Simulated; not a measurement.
**Two runs on LiTiS$_{2}$**

The cell comes from COD entry 1508368, which wasn't checked; take it as a given geometry. Its inner coordinates are ideal values, not refined ones.

First run: DFT, PBE, PAW with the program's default frozen-core files, scalar-relativistic.

Command: `dft run input.yaml --threads 1 --pin off --max-ram 3072MiB --backend cpu --events-out ev --progress --plain --runs-dir out` The run took 36 s on 1 thread of Arm Neoverse V1 (shared host).

```yaml
crystal:
  lattice:
    - [3.4079008775, 0.0, 0.0]
    - [-1.7039504387, 2.9513287335, 0.0]
    - [0.0, 0.0, 5.6989]
  atoms:
    - { symbol: Li, position: [0.0, 0.0, 0.5] }
    - { symbol: Ti, position: [0.0, 0.0, 0.0] }
    - { symbol: S, position: [0.3333333333, 0.6666666667, 0.25] }
    - { symbol: S, position: [0.6666666667, 0.3333333333, 0.75] }
kpoints:
  mp_grid: { grid: [11, 11, 6] }
  band_path:
    path:
      - [0.0, 0.0, 0.0]
      - [0.5, 0.0, 0.0]
      - [0.3333333333, 0.3333333333, 0.0]
      - [0.0, 0.0, 0.0]
      - [0.0, 0.0, 0.5]
      - [0.5, 0.0, 0.5]
      - [0.3333333333, 0.3333333333, 0.5]
      - [0.0, 0.0, 0.5]
      - [0.5, 0.0, 0.5]
    npoints: 14
scf:
  occupations: { method: fermi_dirac, width: 0.05 }
hamiltonian:
  xc: pbe
  pseudopotentials: { kind: paw }
output:
  forces: true
  stress: true
  eigenvalues: true
  efg: { contact_densities: true }
  populations: true
  bader: true
  dos: { projected: true, de: 0.2, e_range: [-14, 8] }
  write_density: true
  write_potential: true
  elf: true
  volumetric_format: npy
```

Result: converged; pressure 8.59 GPa; largest force 0.115 eV/Å; 6 SCF iterations.

Spin polarisation is left out, and whether a magnetic state lies lower isn't shown here.

A second input differs as follows:

```diff
@@ -25,4 +25,6 @@
 scf:
   occupations: { method: fermi_dirac, width: 0.05 }
+  mixing: { algorithm: broyden, beta: 0.95, ndim: 1, preconditioner: none }
+  max_iter: 100
 hamiltonian:
   xc: pbe
@@ -34,9 +36,3 @@
   efg: { contact_densities: true }
   populations: true
-  bader: true
-  dos: { projected: true, de: 0.2, e_range: [-14, 8] }
-  write_density: true
-  write_potential: true
-  elf: true
-  volumetric_format: npy
```

Question: Does the change harm the result?

Answer: Not here: the run converged; energy at zero smearing 0.0 meV/atom from the first run; pressure 8.59 GPa; largest force 0.115 eV/Å; 38 SCF iterations, so the odd setting did no harm in this case.
